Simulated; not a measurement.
# Field gradients at the nuclei in SF6

The cell is a computed structure from the Materials Project (it need not be an observed phase).

```yaml
crystal:
  lattice:
    - [8.10489, 0.00000, 0.00000]
    - [-4.05244, 7.01904, 0.00000]
    - [0.00000, 0.00000, 4.61275]
  atoms:
    - { symbol: S, position: [0.66667, 0.33333, 0.94663] }
    - { symbol: S, position: [0.33333, 0.66667, 0.05337] }
    - { symbol: S, position: [0.00000, 0.00000, 0.50000] }
    - { symbol: F, position: [0.24154, 0.75846, 0.85592] }
    - { symbol: F, position: [0.24154, 0.48308, 0.85592] }
    - { symbol: F, position: [0.51692, 0.75846, 0.85592] }
    - { symbol: F, position: [0.09175, 0.90825, 0.30257] }
    - { symbol: F, position: [0.09175, 0.18350, 0.30257] }
    - { symbol: F, position: [0.81650, 0.90825, 0.30257] }
    - { symbol: F, position: [0.18350, 0.09175, 0.69743] }
    - { symbol: F, position: [0.90825, 0.81650, 0.69743] }
    - { symbol: F, position: [0.90825, 0.09175, 0.69743] }
    - { symbol: F, position: [0.42508, 0.57492, 0.25104] }
    - { symbol: F, position: [0.42508, 0.85016, 0.25104] }
    - { symbol: F, position: [0.14984, 0.57492, 0.25104] }
    - { symbol: F, position: [0.85016, 0.42508, 0.74896] }
    - { symbol: F, position: [0.57492, 0.14984, 0.74896] }
    - { symbol: F, position: [0.57492, 0.42508, 0.74896] }
    - { symbol: F, position: [0.75846, 0.24154, 0.14408] }
    - { symbol: F, position: [0.75846, 0.51692, 0.14408] }
    - { symbol: F, position: [0.48308, 0.24154, 0.14408] }
```

Atom numbers follow the list; atoms alike are taken as one site, whose name carries the number of the first.

Level of theory: DFT, LDA, plane waves and PAW, scalar-relativistic, 420 eV cutoff, Γ-centred 4×4×5 k-points, Fermi–Dirac smearing 0.02 eV.

V_zz is the principal component of the electric field gradient with the largest magnitude, η = (V_xx − V_yy)/V_zz and C_Q = eQV_zz/h. Directions are in the Cartesian axes of the cell vectors above, for the atom listed; none is given where the gradient is under 0.02 or η is above 0.95.

```json
{"site": "S", "first atom": "1", "first shell": "6 F at 1.58 Å", "V_zz (10²¹ V/m²)": "<0.005", "η": "–", "direction of V_zz (x, y, z)": "–"}
{"site": "F4", "first atom": "4", "first shell": "1 S at 1.58 Å", "V_zz (10²¹ V/m²)": "27.4", "η": "0.00", "direction of V_zz (x, y, z)": "0.71 -0.41 0.58"}
{"site": "F7", "first atom": "7", "first shell": "1 S at 1.58 Å", "V_zz (10²¹ V/m²)": "27.3", "η": "0.00", "direction of V_zz (x, y, z)": "0.71 -0.41 -0.58"}
```

At F4 and F7 V_zz points along its bond to S (within 1°) in each case.

The largest force is 0.3 eV/Å, so the atoms aren't at the calculated equilibrium and relaxing them would move these values.

The run behind this (21 atoms in its input) took 33 s (wall time) on one thread of Arm Neoverse V2. Launch command: `dft run input.yaml --threads 1 --pin off --max-ram 2560MiB --backend cpu --events-out ev --progress --plain --runs-dir out`. The host was shared, and the program was a development build.
